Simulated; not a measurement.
The following input was run with an electronic-structure code.

```yaml
crystal:
  lattice:
    - [-1.76, 1.76, 2.2245]
    - [1.76, -1.76, 2.2245]
    - [1.76, 1.76, -2.2245]
  atoms:
    - { symbol: Zr, position: [0.0, 0.0, 0.0] }
    - { symbol: H, position: [0.75, 0.25, 0.5] }
    - { symbol: H, position: [0.25, 0.75, 0.5] }
basis:
  ecutwfc: 420
kpoints:
  mp_grid: { grid: [8, 8, 8] }
hamiltonian:
  xc: pbe
scf:
  occupations: { method: gaussian, width: 0.1 }
output:
  forces: true
  stress: true
  eigenvalues: true
```

It can be run as
```bash
dft run input.yaml --threads 1 --pin off --backend cpu --events-out ev --progress --plain --runs-dir out  # memory cap (--max-ram) not shown
```

All numbers below come from DFT PBE, scalar-relativistic, plane waves, PAW.

Part of what the program printed, abridged (iterations and final results):

```
SCF iter   1: F=—  HF=-4217.305053 eV  |F-HF|=—  |Δ(HF+E_count)|=         —  Δρ=2.85e-3  dr2=1.99e-3  ethr=1.77e-3  ⟨swp⟩=5.0  Hψ=3462  notcnv=0
SCF iter   2: F=—  HF=-4217.305046 eV  |F-HF|=—  |Δ(HF+E_count)|=   6.92e-6  Δρ=1.79e-3  dr2=8.77e-4  ethr=1.42e-5  ⟨swp⟩=1.7  Hψ=1227  notcnv=0
SCF iter   3: F=—  HF=-4217.305127 eV  |F-HF|=—  |Δ(HF+E_count)|=   8.04e-5  Δρ=2.79e-4  dr2=1.45e-5  ethr=6.26e-6  ⟨swp⟩=2.1  Hψ=752  notcnv=0
SCF iter   4: F=—  HF=-4217.305131 eV  |F-HF|=—  |Δ(HF+E_count)|=   4.74e-6  Δρ=7.50e-5  dr2=1.48e-6  ethr=1.04e-7  ⟨swp⟩=2.1  Hψ=1047  notcnv=0
SCF iter   5: F=-4217.305132 eV  HF=-4217.305132 eV  |F-HF|=2.08e-7  |Δ(HF+E_count)|=   5.16e-7  Δρ=2.75e-5  dr2=5.14e-8  ethr=1.05e-8  ⟨swp⟩=2.3  Hψ=976  notcnv=0
SCF iter   6: F=-4217.305132 eV  HF=-4217.305132 eV  |F-HF|=2.02e-9  |Δ(HF+E_count)|=   2.14e-7  Δρ=2.78e-6  dr2=5.72e-10  ethr=3.67e-10  ⟨swp⟩=2.4  Hψ=2281  notcnv=0
SCF 1 converged in 6 iterations: F = -4217.305132 eV  dr2 = 5.72e-10
SCF converged after 6 iterations
Free energy (F): -4217.305132 eV
Harris-Foulkes:  -4217.305132 eV  (|F-HF|=2.02e-9)
Internal energy: -4217.301677 eV  (E = F + TS)
E sigma→0 (E₀):  -4217.303404 eV
Entropy (-TS):   -0.003455 eV (-1.152 meV/atom)
Fermi energy:    12.859269 eV
--- Per-component energies (eV) ---
  E_band       = -107.973853
  E_kinetic    = 362.843923
  E_local      = -663.250093  (includes V_loc(G=0)·N_el)
  E_nonlocal   = 81.870337
  E_hartree    = 204.222246
  E_xc         = -181.366792
  E_vxc        = -216.559415  (∫ρ·V_xc dr)
  E_paw        = -2954.835092  (= ΣΔE_a)
  E_vpaw       = -81.320346  (= ΣTr[D̂ρ^β])
  E_aug_tail   = -0.002593  (compensation charges beyond the density's cutoff)
  E_ewald      = -1066.783612
  E_smearing   = -0.003455  (= −TS)
--- Forces (eV/Å), atoms counted from 1 ---
  atom   1  Zr     0.00000000     0.00000000     0.00000000
  atom   2  H      0.00000000     0.00000000     0.00000000
  atom   3  H      0.00000000     0.00000000     0.00000000
--- Stress (GPa, compression-positive) ---
        0.589747       0.000000       0.000000
        0.000000       0.589747       0.000000
        0.000000       0.000000      -0.361715
  P = ⅓ Tr σ = 0.2726 GPa (2.726 kbar)
--- Band table (eV; the first three rows and the last of 59) ---
  k-point 0: bands = ["-36.3430", "-14.0983", "-14.0983", "-14.0641", "3.2271", "11.6390", "12.4554", "12.4554", "13.1742", "14.5064", "15.6141"]
  k-point 1: bands = ["-36.3287", "-14.2043", "-14.1170", "-14.1003", "3.7115", "9.7187", "12.8668", "13.4145", "13.9386", "14.9035", "15.5048"]
  k-point 2: bands = ["-36.2943", "-14.4488", "-14.1866", "-14.1620", "5.0173", "8.0551", "12.2543", "14.0555", "14.1496", "15.8865", "18.0335"]
  k-point 58: bands = ["-36.2170", "-14.7030", "-14.3943", "-14.3943", "5.7835", "9.1025", "9.6255", "16.7076", "16.8180", "16.8180", "18.9495"]
```

Self-consistency was reached.

The k mesh is coarse.

Run time: a run of the PBE single point behind this (3 atoms in its input) took 1.3 s on one thread (processor not recorded). The program was a development build.
